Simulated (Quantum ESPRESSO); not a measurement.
# CSO (Cm) in Quantum ESPRESSO: a series of runs

The runs below take CSO through single point, with PBE, PBE0.

Program: Quantum ESPRESSO 7.5. These are calculated values, not measurements. Logs are shortened: lines on timing, memory, paths and dates and some standing lists are left out, and cuts for length are marked.

### Step 1. The structure

It takes space group Cm (No. 8, monoclinic). The conventional cell has a = 5.201 Å, b = 7.256 Å, c = 4.245 Å, α = 90.00°, β = 102.67°, γ = 90.00°. S (site symmetry m) is surrounded by 1 C at 1.56 Å. O (site symmetry m) has 1 C at 1.18 Å as nearest neighbours. C (site symmetry m) has 1 O at 1.18 Å as nearest neighbours.

The cell comes from a database or a generator and needn't be the stable form of this composition.

### Step 2. Single point, PBE

File pw.in:

```
&CONTROL
  calculation = 'scf'
  prefix = 'pwscf'
  outdir = './tmp'
  pseudo_dir = './pseudo'
  tprnfor = .true.
  tstress = .true.
  disk_io = 'nowf'
/
&SYSTEM
  ibrav = 0
  nat = 3
  ntyp = 3
  ecutwfc = 88
  nbnd = 14
  occupations = 'smearing'
  smearing = 'fd'
  degauss = 0.00367493
/
&ELECTRONS
  conv_thr = 6d-10
  electron_maxstep = 120
  mixing_beta = 0.5
/
ATOMIC_SPECIES
S     32.0600 S_ONCV_PBE-1.2.upf
O     15.9990 O_ONCV_PBE-1.2.upf
C     12.0110 C_ONCV_PBE-1.2.upf
CELL_PARAMETERS angstrom
   2.6007160000   -3.6278610000    0.0000000000
   2.6007160000    3.6278610000    0.0000000000
  -0.9309900000    0.0000000000    4.1416230000
ATOMIC_POSITIONS crystal
S      0.3116820000    0.3116820000    0.9985050000
O      0.7837420000    0.7837420000    0.4364290000
C      0.5803870000    0.5803870000    0.2483450000
K_POINTS automatic
4 4 4 0 0 0
```

Potentials or basis: SG15 PBE 1.2.

Launch:

```console
$ OMP_NUM_THREADS=1 mpirun -n 4 pw.x -nk 2 -in pw.in > pw.out
```

pw.out:

```text
This program is part of the open-source Quantum ESPRESSO suite
     for quantum simulation of materials; please cite
         "P. Giannozzi et al., J. Phys.:Condens. Matter 21 395502 (2009);
         "P. Giannozzi et al., J. Phys.:Condens. Matter 29 465901 (2017);
         "P. Giannozzi et al., J. Chem. Phys. 152 154105 (2020);
     in publications or presentations arising from this work. More details at

     Message from routine setup:
     using ibrav=0 with symmetry is DISCOURAGED, use correct ibrav instead

     K-points division:     npool     =       2
     Subspace diagonalization in iterative solution of the eigenvalue problem:
     a serial algorithm will be used

     --------------------
     sticks:   dense  smooth     PW     G-vecs:    dense   smooth      PW
     Min         944     944    278                29401    29401    4744
     Max         945     945    279                29404    29404    4747
     Sum        1889    1889    557                58805    58805    9491

     Using Slab Decomposition

     bravais-lattice index     =            0
     lattice parameter (alat)  =       8.4353  a.u.
     unit-cell volume          =     527.4007 (a.u.)^3
     number of atoms/cell      =            3
     number of atomic types    =            3
     number of electrons       =        16.00
     number of Kohn-Sham states=           14
     kinetic-energy cutoff     =      88.0000  Ry
     charge density cutoff     =     352.0000  Ry
     scf convergence threshold =      6.0E-10
     mixing beta               =       0.5000
     number of iterations used =            8  plain     mixing
     Exchange-correlation= PBE
                           (   1   4   3   4   0   0   0)

     celldm(1)=   8.435272  celldm(2)=   0.000000  celldm(3)=   0.000000
     celldm(4)=   0.000000  celldm(5)=   0.000000  celldm(6)=   0.000000

     crystal axes: (cart. coord. in units of alat)
               a(1) = (   0.582630  -0.812738   0.000000 )
               a(2) = (   0.582630   0.812738   0.000000 )
               a(3) = (  -0.208567   0.000000   0.927834 )

     reciprocal axes: (cart. coord. in units 2 pi/alat)
               b(1) = (  0.858178 -0.615205  0.192909 )
               b(2) = (  0.858178  0.615205  0.192909 )
               b(3) = ( -0.000000  0.000000  1.077779 )

     PseudoPot. # 1 for S  read from file:
     S_ONCV_PBE-1.2.upf
     Pseudo is Norm-conserving, Zval =  6.0
     Generated using ONCVPSP code by D. R. Hamann
     Using radial grid of  602 points,  4 beta functions with:
                l(1) =   0
                l(2) =   0
                l(3) =   1
                l(4) =   1

     PseudoPot. # 2 for O  read from file:
     O_ONCV_PBE-1.2.upf
     Pseudo is Norm-conserving, Zval =  6.0
     Generated using ONCVPSP code by D. R. Hamann
     Using radial grid of  602 points,  4 beta functions with:
                l(1) =   0
                l(2) =   0
[... 28 lines left out ...]
                       cart. coord. in units 2pi/alat
        k(    1) = (   0.0000000   0.0000000   0.0000000), wk =   0.0312500
        k(    2) = (   0.0000000   0.0000000   0.2694447), wk =   0.0625000
        k(    3) = (   0.0000000   0.0000000  -0.5388895), wk =   0.0312500
        k(    4) = (   0.2145445   0.1538012   0.0482272), wk =   0.1250000
        k(    5) = (   0.2145445   0.1538012   0.3176719), wk =   0.1250000
        k(    6) = (   0.2145445   0.1538012  -0.4906623), wk =   0.1250000
[... 16 lines left out ...]
        k(   23) = (  -0.8581779   0.0000000   0.0765360), wk =   0.0625000
        k(   24) = (  -0.8581779   0.0000000  -0.7317981), wk =   0.0312500

     Dense  grid:    58805 G-vectors     FFT dimensions: (  54,  54,  48)

     Initial potential from superposition of free atoms

     starting charge      15.9817, renormalised to      16.0000
     Starting wfcs are random

     Self-consistent Calculation

     iteration #  1     ecut=    88.00 Ry     beta= 0.50
     Davidson diagonalization with overlap
     ethr =  1.00E-02,  avg # of iterations = 10.0

     total energy              =     -63.68253087 Ry
     estimated scf accuracy    <       0.28294385 Ry
[... 57 lines left out ...]
     iteration # 10     ecut=    88.00 Ry     beta= 0.50
     Davidson diagonalization with overlap
     ethr =  1.56E-11,  avg # of iterations =  2.0

     End of self-consistent calculation

          k = 0.0000 0.0000 0.0000 (  7373 PWs)   bands (ev):

   -22.9829 -15.2442  -8.3679  -6.0474  -5.9797  -5.8997  -2.0719  -1.9621
     3.0727   3.0820   3.7270   6.5853   9.3951  10.0253
[... 33 lines left out ...]
   -22.9761 -15.2531  -7.8745  -6.6343  -6.1510  -6.0220  -2.2943  -1.8974
     3.2175   3.5637   6.0925   6.6716   7.4344   8.3081

          k =-0.4291-0.3076 0.1730 (  7349 PWs)   bands (ev):

   -22.9727 -15.2220  -8.1347  -6.3971  -6.1739  -6.1072  -2.1771  -1.9254
     3.2301   3.3980   5.7198   6.6925   7.8468   8.7381

          k =-0.4291-0.3076-0.6353 (  7348 PWs)   bands (ev):
[... 26 lines left out ...]
   -22.9752 -15.2271  -8.1544  -6.3551  -6.2034  -6.0007  -2.1949  -1.9879
     3.1397   3.4311   5.6369   6.8757   8.0506   8.4618

          k =-0.2145-0.4614 0.2212 (  7353 PWs)   bands (ev):

   -22.9718 -15.1959  -8.3491  -6.3244  -6.1944  -5.9499  -2.0975  -2.0522
     3.1981   3.2129   5.3268   7.0257   8.0276   9.3521

          k =-0.2145-0.4614-0.5871 (  7360 PWs)   bands (ev):
[... 6 lines left out ...]
   -22.9710 -15.2197  -7.9222  -6.5303  -6.2481  -6.1776  -2.3011  -2.1258
     3.5304   3.6807   6.2372   6.8675   7.8139   8.5596

          k = 0.0000-0.3076 0.0000 (  7336 PWs)   bands (ev):

   -22.9786 -15.2227  -8.3663  -6.2395  -5.9992  -5.9050  -2.0851  -2.0513
     3.0737   3.1210   4.7593   6.5450   8.5352   9.9268

          k = 0.0000-0.3076 0.2694 (  7360 PWs)   bands (ev):

   -22.9741 -15.2164  -8.1895  -6.2781  -6.1740  -6.0579  -2.2505  -2.0895
     3.2768   3.4857   5.4121   6.5496   8.5488   8.7509

          k = 0.0000-0.3076-0.5389 (  7356 PWs)   bands (ev):

   -22.9696 -15.2100  -7.9506  -6.5976  -6.1719  -6.1583  -2.3946  -2.1337
     3.5027   3.8303   6.1404   6.7908   7.5971   8.8829

          k =-0.8582 0.0000-0.1929 (  7312 PWs)   bands (ev):

   -22.9743 -15.2007  -8.3592  -6.4209  -6.0237  -5.9290  -2.1057  -2.0743
     3.0461   3.3190   5.1737   7.2817   8.0223   9.9077

          k =-0.8582 0.0000 0.0765 (  7341 PWs)   bands (ev):

   -22.9701 -15.1936  -8.1910  -6.3567  -6.2183  -6.1109  -2.2541  -2.2252
     3.4554   3.5023   5.5967   7.5765   7.6210   9.8858

          k =-0.8582 0.0000-0.7318 (  7358 PWs)   bands (ev):

   -22.9659 -15.1865  -7.9708  -6.5249  -6.2891  -6.2244  -2.4159  -2.3463
     3.7014   3.8595   5.8927   7.2066   8.2728   9.7212

     the Fermi energy is    -0.1023 ev

!    total energy              =     -63.77239691 Ry
     estimated scf accuracy    <          4.6E-11 Ry
     smearing contrib. (-TS)   =      -0.00000000 Ry
     internal energy E=F+TS    =     -63.77239691 Ry

     The total energy is F=E-TS. E is the sum of the following terms:
     one-electron contribution =     -44.56136256 Ry
     hartree contribution      =      26.76770640 Ry
     xc contribution           =     -14.75046944 Ry
     ewald contribution        =     -31.22827131 Ry

     convergence has been achieved in  10 iterations

     Forces acting on atoms (cartesian axes, Ry/au):

     atom    1 type  1   force =    -0.00826003    0.00000000   -0.00684084
     atom    2 type  2   force =    -0.02514362    0.00000000   -0.02258569
     atom    3 type  3   force =     0.03340365    0.00000000    0.02942653

     Total force =     0.056913     Total SCF correction =     0.000008

     Computing stress (Cartesian axis) and pressure

          total   stress  (Ry/bohr**3)                   (kbar)     P=       -0.93
  -0.00001118   0.00000000  -0.00004105           -1.64        0.00       -6.04
   0.00000000   0.00000393  -0.00000000            0.00        0.58       -0.00
  -0.00004105  -0.00000000  -0.00001172           -6.04       -0.00       -1.72

=------------------------------------------------------------------------------=
   JOB DONE.
=------------------------------------------------------------------------------=
```

Run time: 12 s. Hardware: 4 MPI ranks of Arm Neoverse V2, shared host; peak memory 0.32 GiB.

What came out:

- Free energy: -867.6677 eV
- Pressure: -0.1 GPa
- Largest force: 1.145 eV/Å
- Band gap on the k mesh: 4.94 eV, indirect (least direct gap 5.03 eV)

Forces on the atoms (eV/Å):
```
S   -0.212  0.000 -0.176
O   -0.646  0.000 -0.581
C    0.859  0.000  0.757
```

Levels at points of the mesh, in eV from the valence-band top:
```csv
k point,band 4,band 5,band 6,band 7,band 8,band 9,band 10,band 11,band 12,band 13
"(0.00, 0.00, 0.00)",-4.15,-4.08,-4.00,-0.17,-0.06,4.97,4.98,5.62,8.48,11.29
"(0.00, 0.00, -0.50)",-4.77,-4.21,-4.13,-0.50,-0.02,5.20,5.64,7.94,8.52,9.30
"(0.00, -0.50, 0.00)",-4.74,-4.25,-4.12,-0.40,0.00,5.11,5.46,7.99,8.57,9.33
"(0.00, -0.50, -0.50)",-4.56,-4.23,-4.11,-0.16,-0.06,5.00,5.26,7.15,8.66,10.73
"(-0.50, -0.50, 0.00)",-4.52,-4.13,-4.03,-0.21,-0.18,4.94,5.22,7.07,9.18,9.92
"(-0.50, -0.50, -0.50)",-4.63,-4.39,-4.33,-0.52,-0.45,5.60,5.76,7.79,9.10,10.17
```

Caveat: forces of over 1 eV/Å show positions far from the minimum, so gaps and moduli don't describe the material at rest. A k mesh can miss the band edges.

(Part 1 of 2 ends here.)
